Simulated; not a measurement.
**CrB2: equation of state with PBEsol**

CrB2:

```xyz
3
Lattice="2.9700 0.0000 0.0000 -1.4850 2.5721 0.0000 0.0000 0.0000 3.0700" Properties=species:S:1:pos:R:3 pbc="T T T"
Cr    0.0000    0.0000    0.0000
B     1.4850    0.8574    1.5350
B     0.0000    1.7147    1.5350
```

```
Program             : unnamed code
Task                : equation of state
Functional          : PBEsol
Potentials or basis : built-in PAW
Cutoff              : 420 eV
Density cutoff      : 1680 eV
k mesh              : 10 × 10 × 9
Occupations         : fermi-dirac, width 0.05 eV
Spin                : collinear spin, ferromagnetic start
Starting moments    : [3.0, 0.0, 0.0] μB
```

| Property | Result |
| --- | --- |
| Equilibrium volume | 7.47 Å³/atom |
| Bulk modulus at fixed shape and positions | 275 GPa |
| Pressure derivative of the bulk modulus | 4.4 |

Energy against volume, from the lowest point:
```csv
volume (Å³/atom),energy (meV/atom)
7.348,1.59
7.505,0.00
7.661,3.95
7.817,12.74
7.974,25.89
8.130,42.99
8.286,63.57
```

All runs of the series together: 31 s on 2 threads of Intel(R) Xeon(R) Processor @ 2.70GHz (shared host).

Caveat: the cell was scaled at fixed shape and fractional positions, which overstates the stiffness of a crystal with free parameters, most of all of layers and chains.
